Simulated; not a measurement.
The system is ZnFe3C.

```xyz
5
Lattice="3.7729 0.0000 0.0000 0.0000 3.7729 0.0000 0.0000 0.0000 3.7729" Properties=species:S:1:pos:R:3 pbc="T T T"
Zn    0.0000    0.0000    0.0000
Fe    1.8864    1.8864    0.0000
Fe    0.0000    1.8864    1.8864
Fe    1.8864    0.0000    1.8864
C     1.8864    1.8864    1.8864
```

The cell comes from a database or a generator and needn't be the stable form of this composition.

Alike in all runs: program unnamed; functional PBE; potentials or basis built-in PAW; cutoff 420 eV (not typed: the program's choice for these potentials); k mesh 7 × 7 × 7; occupations fermi-dirac, width 0.05 eV.

The same cell was started in several ways:

```csv
start,free energy over the lowest (meV/atom),net moment (μB),site or absolute moments (μB),gap
"collinear spin, antiferromagnetic start of up to 3 μB",0.0,4.10,Zn -0.06; Fe +1.35; C -0.12,none (metal or under the smearing width)
"collinear spin, ferromagnetic start of up to 3 μB",0.0,4.10,Zn -0.06; Fe +1.35; C -0.12,none (metal or under the smearing width)
"collinear spin, ferrimagnetic start of up to 3 μB",0.0,4.10,Zn -0.06; Fe +1.35; C -0.12,none (metal or under the smearing width)
no spin polarisation,110.2,-,-,none (metal or under the smearing width)
"collinear spin, random start of up to 2.27 μB",0.0,-4.10,Zn +0.06; Fe -1.35; C +0.12,none (metal or under the smearing width)
```

Allowing spin polarisation gains 110 meV/atom. A still lower state may exist.

Caveats: the starting moments weren't kept (some runs).

Time and hardware: 5 timed runs behind this (PBE single point; inputs of 5 atoms) took 2 to 29 s of wall time each (median 14 s), on 2 threads of Intel Xeon Platinum 8259CL (Skylake/Cascade Lake). Launch command: `dft run input.yaml --threads 2 --pin off --max-ram 5632MiB --backend cpu --events-out ev --progress --plain --runs-dir out`. The hosts were shared, so the times are rough. The program was a development build.
